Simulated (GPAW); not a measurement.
# V (Im-3m) in GPAW: settings compared

The runs below take V through equation of state, band structure, with LDA, M06-L+D3, PBEsol+D3, r2SCAN+U.

Everything below comes from runs of GPAW 26.7.0. Logs are shortened: lines on timing, memory, paths and dates and some standing lists are left out, and cuts for length are marked. The log counts tension as positive stress, the text compression.

### 1 The structure

The structure is cubic, space group Im-3m (No. 229). The conventional cell has a = 3.029 Å, b = 3.029 Å, c = 3.029 Å, α = 90.00°, β = 90.00°, γ = 90.00°. V (site symmetry m-3m) is surrounded by 8 V at 2.62 Å.

### 2 Equation of state, LDA, collinear spin, ferromagnetic start

Contents of run.py:

```python
from ase import Atoms
from ase.eos import EquationOfState
from ase.io import Trajectory
from ase.units import GPa
from gpaw import GPAW, PW

atoms = Atoms(['V'],
              cell=[[-1.51435, 1.51435, 1.51435],
                    [1.51435, -1.51435, 1.51435],
                    [1.51435, 1.51435, -1.51435]],
              scaled_positions=[[0.0, 0.0, 0.0]],
              pbc=True)
atoms.set_initial_magnetic_moments([2.0])

traj = Trajectory('eos.traj', 'w')
volumes, energies = [], []
for x in [0.94, 0.96, 0.98, 1.0, 1.02, 1.04, 1.06]:
    a = atoms.copy()
    a.set_cell(atoms.cell * x**(1 / 3), scale_atoms=True)
    calc = GPAW(mode=PW(600),
                xc='LDA',
                kpts={'size': (10, 10, 10), 'gamma': True},
                occupations={'name': 'fermi-dirac', 'width': 0.05},
                setups={'V': '5'},
                nbands=-9,
                convergence={'density': 1e-05, 'energy': 1e-05},
                maxiter=150,
                txt=f'eos-{x:.2f}.txt')
    a.calc = calc
    energies.append(a.get_potential_energy(force_consistent=True))
    volumes.append(a.get_volume())
    p = -a.get_stress()[:3].mean() / GPa
    calc.write(f'eos-{x:.2f}.gpw')
    traj.write(a)
    print(f'{x:.2f} {volumes[-1]:10.4f} A^3 {energies[-1]:14.6f} eV {p:9.3f} GPa', flush=True)

v0, e0, B = EquationOfState(volumes, energies, eos='birchmurnaghan').fit()
print(f'V0 = {v0:.4f} A^3, E0 = {e0:.6f} eV, B0 = {B / GPa:.2f} GPa')
```

Potentials or basis: the program's PAW data sets (release 1.2.1) made for this functional, other valence, pw.

Command:

```console
> OMP_NUM_THREADS=1 python run.py
```

The log of the run:

```text
__  _  _
 | _ |_)|_||  |
 |__||  | ||/\| - 26.7.0

Input parameters:
  mode=PW(ecut=600.0),
  convergence={'density': 1e-05, 'energy': 1e-05},
  kpts=MonkhorstPack(size=(10, 10, 10), gamma=True),
  maxiter=150,
  nbands=-9,
  occupations=Occupations(name='fermi-dirac', width=0.05),
  setups={'V': '5'},
  xc=XC(name='LDA')

Diagonalizing LCAO Hamiltonian
Converting LCAO to pw mode

       V

Atoms  # Å, Bohr magnetons
|   | symbol |        x |        y |        z |    initial magnetic moments |
|---|--------|----------|----------|----------|-----------------------------|
| 0 |      V | 0.000000 | 0.000000 | 0.000000 | ( 0.0000,  0.0000,  2.0000) |

Unit cell  # Å
| periodic |         x |         y |         z |  lengths |     angles |
|----------|-----------|-----------|-----------|----------|------------|
|      yes | -1.483436 |  1.483436 |  1.483436 | 2.569387 | 109.471221 |
|      yes |  1.483436 | -1.483436 |  1.483436 | 2.569387 | 109.471221 |
|      yes |  1.483436 |  1.483436 | -1.483436 | 2.569387 | 109.471221 |

Number of symmetries: 48
Symmetry operations  # r_c * U_cc + t_c -> r_c
|    | kind |            matrix            |
|----|------|------------------------------|
|  0 |  σ   |  1, 1, 1,  0, 0,-1,  0,-1, 0 |
|  1 |  C4  |  1, 1, 1,  0, 0,-1, -1, 0, 0 |
|  2 |  C2  |  1, 1, 1,  0,-1, 0,  0, 0,-1 |
|  3 |  S6  |  1, 1, 1,  0,-1, 0, -1, 0, 0 |
|  4 |  S6  |  1, 1, 1, -1, 0, 0,  0, 0,-1 |
|  5 |  C4  |  1, 1, 1, -1, 0, 0,  0,-1, 0 |
|  6 |  E   |  1, 0, 0,  0, 1, 0,  0, 0, 1 |
|  7 |  σ   |  1, 0, 0,  0, 1, 0, -1,-1,-1 |
|  8 |  σ   |  1, 0, 0,  0, 0, 1,  0, 1, 0 |
|  9 |  C3  |  1, 0, 0,  0, 0, 1, -1,-1,-1 |
| 10 |  C3  |  1, 0, 0, -1,-1,-1,  0, 1, 0 |
| 11 |  σ   |  1, 0, 0, -1,-1,-1,  0, 0, 1 |
| 12 |  σ   |  0, 1, 0,  1, 0, 0,  0, 0, 1 |
| 13 |  C2  |  0, 1, 0,  1, 0, 0, -1,-1,-1 |
| 14 |  C3  |  0, 1, 0,  0, 0, 1,  1, 0, 0 |
| 15 |  S4  |  0, 1, 0,  0, 0, 1, -1,-1,-1 |
| 16 |  S4  |  0, 1, 0, -1,-1,-1,  1, 0, 0 |
| 17 |  C3  |  0, 1, 0, -1,-1,-1,  0, 0, 1 |
| 18 |  C3  |  0, 0, 1,  1, 0, 0,  0, 1, 0 |
| 19 |  S4  |  0, 0, 1,  1, 0, 0, -1,-1,-1 |
| 20 |  σ   |  0, 0, 1,  0, 1, 0,  1, 0, 0 |
| 21 |  C3  |  0, 0, 1,  0, 1, 0, -1,-1,-1 |
| 22 |  C2  |  0, 0, 1, -1,-1,-1,  1, 0, 0 |
| 23 |  S4  |  0, 0, 1, -1,-1,-1,  0, 1, 0 |
| 24 |  C4  |  0, 0,-1,  1, 1, 1,  0,-1, 0 |
| 25 |  σ   |  0, 0,-1,  1, 1, 1, -1, 0, 0 |
| 26 |  S6  |  0, 0,-1,  0,-1, 0,  1, 1, 1 |
| 27 |  C2  |  0, 0,-1,  0,-1, 0, -1, 0, 0 |
| 28 |  C4  |  0, 0,-1, -1, 0, 0,  1, 1, 1 |
| 29 |  S6  |  0, 0,-1, -1, 0, 0,  0,-1, 0 |
| 30 |  S6  |  0,-1, 0,  1, 1, 1,  0, 0,-1 |
| 31 |  C4  |  0,-1, 0,  1, 1, 1, -1, 0, 0 |
| 32 |  C4  |  0,-1, 0,  0, 0,-1,  1, 1, 1 |
| 33 |  S6  |  0,-1, 0,  0, 0,-1, -1, 0, 0 |
| 34 |  σ   |  0,-1, 0, -1, 0, 0,  1, 1, 1 |
| 35 |  C2  |  0,-1, 0, -1, 0, 0,  0, 0,-1 |
| 36 |  C2  | -1, 0, 0,  1, 1, 1,  0, 0,-1 |
| 37 |  S6  | -1, 0, 0,  1, 1, 1,  0,-1, 0 |
| 38 |  S6  | -1, 0, 0,  0, 0,-1,  1, 1, 1 |
| 39 |  C2  | -1, 0, 0,  0, 0,-1,  0,-1, 0 |
| 40 |  C2  | -1, 0, 0,  0,-1, 0,  1, 1, 1 |
| 41 |  i   | -1, 0, 0,  0,-1, 0,  0, 0,-1 |
| 42 |  S4  | -1,-1,-1,  1, 0, 0,  0, 1, 0 |
| 43 |  C3  | -1,-1,-1,  1, 0, 0,  0, 0, 1 |
| 44 |  C3  | -1,-1,-1,  0, 1, 0,  1, 0, 0 |
| 45 |  σ   | -1,-1,-1,  0, 1, 0,  0, 0, 1 |
| 46 |  S4  | -1,-1,-1,  0, 0, 1,  1, 0, 0 |
| 47 |  C2  | -1,-1,-1,  0, 0, 1,  0, 1, 0 |

BZ-sampling:
  Number of BZ points: 1000
  Number of IBZ points: 47

  Monkhorst-Pack size: [10, 10, 10]
  Monkhorst-Pack shift: [0.05, 0.05, 0.05]

K-points  # in reciprocal-cell coordinates
|     |                                coordinates |     weight |
|-----|--------------------------------------------|------------|
|   0 | (  0.00000000,   0.00000000,   0.00000000) | 0.00100000 |
|   1 | (  0.10000000,   0.00000000,   0.00000000) | 0.01200000 |
|   2 | (  0.10000000,   0.10000000,  -0.10000000) | 0.00600000 |
|   3 | (  0.20000000,   0.00000000,  -0.10000000) | 0.02400000 |
|   4 | (  0.20000000,   0.00000000,   0.00000000) | 0.01200000 |
|   5 | (  0.20000000,   0.10000000,  -0.10000000) | 0.02400000 |
|   6 | (  0.20000000,   0.20000000,  -0.20000000) | 0.00600000 |
|   7 | (  0.30000000,  -0.10000000,  -0.10000000) | 0.00800000 |
|   8 | (  0.30000000,   0.00000000,  -0.10000000) | 0.04800000 |
|   9 | (  0.30000000,   0.00000000,   0.00000000) | 0.01200000 |
| ... |                                            |            |
|  46 | (  0.50000000,   0.50000000,   0.50000000) | 0.00100000 |

Plane wave coefficients: 466
Cutoff: 600.0 eV

Spin-components: 2 (collinear spins)
Bands:           12
Projectors:      6
Spin-degeneracy: 1
Datatype:        complex128

Parallelization:
  kpt:    1
  domain: 1
  band:   1

Density:
  Valence electrons: 5.0
  Components: 2
  Grid points: [15 15 15]
  Charge: 0.0  # |e|

Potential:
  Grid points: [15 15 15]

species:
  V:
    name:    Vanadium
    Z:       23.0
    valence: 5
    core:    18
    charge:  0.0  # [|e|]
    compensation charges:
      type: gauss
      rc: 0.42  # [Å]
      lmax: 2
    cutoffs:
      filter: 2.33  # [Å]
      core: 3.13  # [Å]
    projectors
    | kind |    occ | energy [eV] | rcut [Å] |
    |------|--------|-------------|----------|
    |   4s |  2.000 |      -4.846 |    1.323 |
    |   4p |  0.000 |      -1.526 |    1.270 |
    |   3d |  3.000 |      -5.381 |    1.058 |
    |    s |        |      22.366 |    1.323 |
    |    p |        |      25.685 |    1.270 |
    |    d |        |      21.830 |    1.058 |

    Using partial waves for V as LCAO basis

Reference energy: -25767.601828  # eV

eigensolver:
  PPCG
  Converge bands: occupied
  niter=2

density mixing:
  MSR1-Mixer
  Pratt-step length: 0.05
  Maximum mixing coefficient: 0.75
  Old densities: 10
  SVD Regularization: 0.005
  Good broyden scale: 1.0
  Trust region scale: 1.0
  Backstep threshold: 4.0
  History deletion threshold: 6.0
  Fourier metric: weight=20.0, sigma=0.015

occupation numbers:
  Fermi-Dirac:
    width: 0.0500  # eV

poisson solver:
  ecut: 4800.0  # eV

xc functional:
  name: None

convergence criteria:
- Maximum integral of absolute [dens]ity change: 1e-05 electrons / valence electron
- Maximum [total energy] change in last 3 cyles: 1e-05 eV / valence electron
- Maximum integral of absolute [eigenst]ate change: 4e-08 eV^2 / valence electron
maximum number of iterations: 150

SCF iterations
|iter     | |      energy | eigst |  dens |  magmom |
|---------|-|-------------|-------|-------|---------|
|iter:   1| |   -9.119189 | -0.00 |       |  +2.0075|
|iter:   2| |   -9.093422 | -2.45 | -0.45 |  +1.9496|
|iter:   3| |   -9.167084 | -2.07 | -0.48 |  +1.1303|
|iter:   4| |   -9.223552 | -3.06 | -0.94 |  +0.7725|
|iter:   5| |   -9.257041 | -3.45 | -1.12 |  +0.2877|
|iter:   6| |   -9.260767 | -4.18 | -1.62 |  +0.1423|
|iter:   7| |   -9.262011 | -4.18 | -1.96 |  +0.0358|
|iter:   8| |   -9.262081 | -6.49 | -2.54 |  +0.0151|
|iter:   9| |   -9.262094 | -6.93 | -2.95 |  +0.0014|
|iter:  10| |   -9.262095c| -7.88c| -3.78 |  +0.0005|
|iter:  11| |   -9.262096c| -7.99c| -4.24 |  -0.0001|
|iter:  12| |   -9.262096c| -9.05c| -5.00 |  -0.0000|
|iter:  13| |   -9.262096c| -9.92c| -5.56c|  +0.0000|

Converged in 13 steps
Energy contributions relative to reference atoms: (reference = -25767.601828)

Energy contributions:
  Kinetic:           5.902940
  Coulomb:          -5.765932
  Zero:              0.166683
  External:          0.000000
  Xc:               -9.557985
  Entropy:          -0.015604
  Spinorbit:         0.000000
  ----------------------------
  Free energy:      -9.269898
  Extrapolated:     -9.262096

dipole moment: (-3.493081, -3.493081, -3.493081)  # |e|*Ang

Total magnetic moment: (0.000000, 0.000000, 0.000007)

Local magnetic moments
|        x |        y |        z |
|----------|----------|----------|
| 0.000000 | 0.000000 | 0.000005 |  # V    0

Fermi level: 8.937
Eigenvalues  # (at kpt = [0.000, 0.000, 0.000])
| band index |      eig [eV] | occ [0-1] |      eig [eV] | occ [0-1] |
|------------|---------------|-----------|---------------|-----------|
|          0 |         2.275 |     1.000 |         2.275 |     1.000 |
|          1 |         9.312 |     0.001 |         9.312 |     0.001 |
|          2 |         9.312 |     0.001 |         9.312 |     0.001 |
|          3 |         9.312 |     0.001 |         9.312 |     0.001 |
|          4 |        11.377 |     0.000 |        11.377 |     0.000 |
|          5 |        11.377 |     0.000 |        11.377 |     0.000 |
|          6 |        31.388 |     0.000 |        31.388 |     0.000 |
|          7 |        31.388 |     0.000 |        31.388 |     0.000 |
|          8 |        31.388 |     0.000 |        31.388 |     0.000 |
|        ... |               |           |               |           |
|         11 |        39.158 |     0.000 |        39.158 |     0.000 |

No gap
No difference between direct/indirect transitions

Stress tensor  # eV/Ang^3
|         x |         y |         z |
|-----------|-----------|-----------|
|  0.010162 | -0.000000 | -0.000000 |
| -0.000000 |  0.010162 |  0.000000 |
| -0.000000 |  0.000000 |  0.010162 |

# Writing to eos-0.94.gpw (mode='')
```

eos-0.98.txt:

```text
SCF iterations
|iter     | |      energy | eigst |  dens |  magmom |
|---------|-|-------------|-------|-------|---------|
|iter:   1| |   -9.114088 | -0.01 |       |  +2.0075|
|iter:   2| |   -9.085254 | -2.47 | -0.45 |  +1.9498|
|iter:   3| |   -9.143745 | -2.14 | -0.48 |  +1.1549|
|iter:   4| |   -9.198471 | -3.11 | -0.95 |  +0.8083|
|iter:   5| |   -9.235851 | -3.47 | -1.11 |  +0.3033|
[... 46 lines left out ...]
|        ... |               |           |               |           |
|         11 |        38.564 |     0.000 |        38.565 |     0.000 |

No gap
No difference between direct/indirect transitions

Stress tensor  # eV/Ang^3
|        x |         y |         z |
|----------|-----------|-----------|
| 0.060188 |  0.000000 |  0.000000 |
| 0.000000 |  0.060188 | -0.000000 |
| 0.000000 | -0.000000 |  0.060188 |

# Writing to eos-0.98.gpw (mode='')
```

It took 90 s on 1 thread of Arm Neoverse V1, shared host; peak memory 0.18 GiB.

Results:

```
Equilibrium volume : 12.97 Å³/atom (rough: see the caveat)
Bulk modulus       : 216 GPa (rough)
```

Energy against volume, from the lowest point:
```
volume (Å³/atom)  energy (meV/atom)
          13.058               0.00
          13.336               6.36
          13.613              19.66
          13.891              39.23
          14.169              64.42
          14.447              94.65
          14.725             129.40
```

Caveat: the minimum lies near or beyond the end of the volumes run.

### 3 Equation of state, M06-L+D3, collinear spin, ferromagnetic start

Contents of run.py:

```python
from ase.calculators.mixing import SumCalculator
from ase.eos import EquationOfState
from ase.io import Trajectory, read
from ase.units import GPa
from dftd3.ase import DFTD3
from gpaw import GPAW, PW

atoms = read('V.cif')
atoms.set_initial_magnetic_moments([2.0])

traj = Trajectory('eos.traj', 'w')
volumes, energies = [], []
for x in [0.94, 0.96, 0.98, 1.0, 1.02, 1.04, 1.06]:
    a = atoms.copy()
    a.set_cell(atoms.cell * x**(1 / 3), scale_atoms=True)
    calc = GPAW(mode=PW(600),
                xc='M06-L',
                kpts={'size': (10, 10, 10), 'gamma': True},
                occupations={'name': 'fermi-dirac', 'width': 0.05},
                nbands=15,
                convergence={'density': 1e-05, 'energy': 1e-05},
                maxiter=150,
                txt=f'eos-{x:.2f}.txt')
    a.calc = SumCalculator([calc, DFTD3(method='m06l', damping='d3zero')])
    energies.append(a.get_potential_energy())
    volumes.append(a.get_volume())
    p = -a.get_stress()[:3].mean() / GPa
    calc.write(f'eos-{x:.2f}.gpw')
    traj.write(a)
    print(f'{x:.2f} {volumes[-1]:10.4f} A^3 {energies[-1]:14.6f} eV {p:9.3f} GPa', flush=True)

v0, e0, B = EquationOfState(volumes, energies, eos='birchmurnaghan').fit()
print(f'V0 = {v0:.4f} A^3, E0 = {e0:.6f} eV, B0 = {B / GPa:.2f} GPa')
```

Contents of V.cif:

```cif
data_V
_cell_length_a 2.62293114
_cell_length_b 2.62293114
_cell_length_c 2.62293114
_cell_angle_alpha 109.47122063
_cell_angle_beta 109.47122063
_cell_angle_gamma 109.47122063
_space_group_name_H-M_alt 'P1'
_space_group_name_Hall 'P 1'
_space_group_IT_number 1
loop_
_space_group_symop_operation_xyz
'x,y,z'
loop_
_atom_site_label
_atom_site_type_symbol
_atom_site_symmetry_multiplicity
_atom_site_Wyckoff_symbol
_atom_site_fract_x
_atom_site_fract_y
_atom_site_fract_z
_atom_site_occupancy
V1 V 1 a 0.0000000000 0.0000000000 0.0000000000 1
```

Potentials or basis: GPAW PAW data sets (gpaw-data 1.2.1), pw.

Command:

```console
> OMP_NUM_THREADS=1 python run.py
```

Wall time 11 min (1 thread of Arm Neoverse V1, shared host); peak memory 0.57 GiB.

Results (log left out):

* Equilibrium volume: 12.98 Å³/atom (rough: see the caveat)
* Bulk modulus: 258 GPa (rough)

Energy against volume, from the lowest point:
```tsv
volume (Å³/atom)	energy (meV/atom)
13.058	0.00
13.336	7.21
13.613	22.40
13.891	44.62
14.169	72.98
14.447	106.72
14.725	144.95
```

Caveat: the minimum lies near or beyond the end of the volumes run; the PAW data sets were made with another functional, which shifts forces and pressure a little.

### 4 Equation of state, PBEsol+D3, collinear spin, ferromagnetic start

Edit run.py of step 3 so:

```diff
@@ -2,8 +2,16 @@
 from ase.eos import EquationOfState
-from ase.io import Trajectory, read
+from ase.io import Trajectory
+from ase.spacegroup import crystal
 from ase.units import GPa
 from dftd3.ase import DFTD3
-from gpaw import GPAW, PW
+from gpaw import GPAW, PW, setup_paths
 
-atoms = read('V.cif')
+setup_paths.insert(0, '.')
+
+# V 2a
+atoms = crystal(['V'],
+                basis=[[0.0, 0.0, 0.0]],
+                spacegroup=229, setting=1,  # Im-3m
+                cellpar=[3.0287, 3.0287, 3.0287, 90.0, 90.0, 90.0],
+                primitive_cell=True)
 atoms.set_initial_magnetic_moments([2.0])
@@ -16,3 +24,3 @@
     calc = GPAW(mode=PW(600),
-                xc='M06-L',
+                xc='PBEsol',
                 kpts={'size': (10, 10, 10), 'gamma': True},
@@ -23,3 +31,3 @@
                 txt=f'eos-{x:.2f}.txt')
-    a.calc = SumCalculator([calc, DFTD3(method='m06l', damping='d3zero')])
+    a.calc = SumCalculator([calc, DFTD3(method='pbesol', damping='d3zero')])
     energies.append(a.get_potential_energy())
```

Potentials or basis: PAW data sets generated in the run's folder for this functional, pw.

Command:

```console
> gpaw-setup -f PBEsol V
> OMP_NUM_THREADS=1 python run.py
```

It took 2 min on 1 thread of Arm Neoverse V1, shared host; peak memory 0.2 GiB.

Results (log left out):

| Quantity | Value |
| --- | --- |
| Equilibrium volume | 12.70 Å³/atom (rough: see the caveat) |
| Bulk modulus | 215 GPa (rough) |

Energy against volume, from the lowest point:
```csv
volume (Å³/atom),energy (meV/atom)
13.058,0.00
13.336,13.28
13.613,32.90
13.891,58.24
14.169,88.71
14.447,123.76
14.725,162.93
```

Caveat: the minimum lies near or beyond the end of the volumes run.

(Continued in part 2 of 2.)
